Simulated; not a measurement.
A crystal relaxed with r2SCAN in a PAW code has space group I4/mmm (No. 139) and a = 4.037 Å, c = 13.191 Å.

| atom | site | x | y | z |
| --- | --- | --- | --- | --- |
| Ba | 2a | 0.0000 | 0.0000 | 0.0000 |
| Xx | 4d | 0.0000 | 0.5000 | 0.2500 |
| Se | 4e | 0.0000 | 0.0000 | 0.3621 |

r2SCAN gives a direct gap of 0.70 eV at Γ. The HSE06 gap is direct at Γ: 1.23 eV. The PBE gap is direct at Γ: 0.45 eV. Meshes: r2SCAN 10×10×10, HSE06 6×6×6, PBE 10×10×10.

**Question.** Which element is Xx?
A. Au
B. Cu
C. Li
D. Ag

**Answer.** B. Xx is Cu: a 5-atom cell of BaCu₂Se₂ started from a crystallographic database. Around Ba lie 8 Se at 3.39 Å; around Cu lie 4 Se at 2.50 Å; around Se lie 4 Cu at 2.50 Å and 4 Ba at 3.39 Å.

(Simulation; spin polarisation is off.)

The runs are scalar-relativistic, without spin-orbit coupling.

Time and hardware: 7 timed runs behind this needed 15 s to 3.2 min of wall time each (median 38 s), on 2 threads of AMD EPYC 7R13 (Zen 3), plus one NVIDIA H100 GPU for 2 of the runs. Shared hosts; development build.
